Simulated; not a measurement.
Theory: DFT PBE, scalar-relativistic, plane waves, PAW. Settings: cutoff 420 eV, Γ-centred meshes spaced at most about 0.3 Å⁻¹, and about 0.25 Å⁻¹ or finer for metals (2π included), Gaussian smearing. No spin polarisation.

Temperature and zero-point effects are left out.

Compare these two cells of SnTe, each relaxed at this level.

A.

```cif
data_structure
_symmetry_space_group_name_H-M 'P6_3/mmc'
_symmetry_Int_Tables_number 194
_cell_length_a 4.4440
_cell_length_b 4.4440
_cell_length_c 7.8578
_cell_angle_alpha 90.000
_cell_angle_beta 90.000
_cell_angle_gamma 120.000
_cell_volume 134.40
loop_
_atom_site_label
_atom_site_type_symbol
_atom_site_symmetry_multiplicity
_atom_site_Wyckoff_symbol
_atom_site_fract_x
_atom_site_fract_y
_atom_site_fract_z
_atom_site_occupancy
Sn1 Sn 2 a 0.00000 0.00000 0.00000 1
Te1 Te 2 c 0.33333 0.66667 0.25000 1
```

B.

```cif
data_structure
_symmetry_space_group_name_H-M 'Fm-3m'
_symmetry_Int_Tables_number 225
_cell_length_a 6.4098
_cell_length_b 6.4098
_cell_length_c 6.4098
_cell_angle_alpha 90.000
_cell_angle_beta 90.000
_cell_angle_gamma 90.000
_cell_volume 263.35
loop_
_atom_site_label
_atom_site_type_symbol
_atom_site_symmetry_multiplicity
_atom_site_Wyckoff_symbol
_atom_site_fract_x
_atom_site_fract_y
_atom_site_fract_z
_atom_site_occupancy
Sn1 Sn 4 a 0.00000 0.00000 0.00000 1
Te1 Te 4 b 0.50000 0.00000 0.00000 1
```

Question: Which is lower in energy, and by how much?

Answer: B is lower, by 52 meV/atom. A has the nickel arsenide type, space group P6_3/mmc (No. 194), 33.6 Å³/atom and no gap on its mesh; B has the rock salt type, space group Fm-3m (No. 225), 32.9 Å³/atom and a gap of 0.05 eV. In A, around Sn lie 6 Te at 3.23 Å; Te is surrounded by 6 Sn at 3.23 Å. In B, around Sn lie 6 Te at 3.20 Å; around Te lie 6 Sn at 3.20 Å. Origin: A, invented; B, reached from a cell as deposited in COD, among other starts. Shaken at random and relaxed again, A falls into a cell with space group P6_3mc (No. 186), 8 meV/atom lower, so it is a saddle point or a shallow minimum.

These runs have no spin–orbit coupling, which can matter for Te. The zero gap of P6_3/mmc may come from the functional, which often closes small gaps. Cells without such a test can be saddle points.
